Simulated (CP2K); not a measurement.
**CoO in CP2K: the effect of functional**

CoO:

```xyz
2
Lattice="3.1638 0.0000 0.0000 1.5410 2.7631 0.0000 1.5410 0.9050 2.6107" Properties=species:S:1:pos:R:3 pbc="T T T"
Co    6.2394    3.6644    2.6081
O     4.6907    2.7549    1.9607
```

Measurements of this composition are mostly on another form, of space group No. 225.

Alike in all runs:

| Property | Result |
| --- | --- |
| Program | CP2K 2026.2 |
| Task | band structure |
| k mesh | 7 × 7 × 7 |
| Occupations | fermi-dirac, width 0.05 eV |
| Spin | collinear spin, ferromagnetic start |
| Starting moments | [2.0, 0.0] μB |

```csv
functional,potentials or basis,pressure (GPa),moment (μB),largest force (eV/Å)
LDA,"GTH_POTENTIALS Co GTH-PADE-q17, O GTH-PADE-q6; TZVP-MOLOPT-PBE-GTH basis",-13.2,2.93,0.25
PBEsol,"POTENTIAL_UZH Co GTH-PBE-q17, O GTH-PBE-q6; TZVP-MOLOPT-PBE-GTH basis",-5.2,2.92,0.27
r2SCAN,"POTENTIAL_UZH Co GTH-SCAN-q17, O GTH-SCAN-q6; TZVP-MOLOPT-SCAN-GTH basis",?,?,?
```

Q: What does the run with functional r2SCAN give?

A: Pressure 5.8 GPa; moment 3.00 μB; largest force 0.42 eV/Å.

Caveats: the basis of atomic orbitals isn't converged, which shifts pressures, moduli and gaps; a cell with one magnetic atom can't hold antiferromagnetic order, which such compounds often take; the potentials were made for another functional, which shifts forces and pressure (some runs).

Runs at the PBE level aren't shown here.

Wall-clock times with 2 atoms in the input: PBEsol band structure, 2 min; LDA band structure, 2.3 min; r2SCAN band structure, 3.8 min. They ran on one thread of Arm Neoverse V1. Launch command: `OMP_NUM_THREADS=1 cp2k.psmp -i coo_bands.inp -o coo_bands.out`. Each time covers all that its run computed. The hosts were shared with other jobs, which can slow a run.
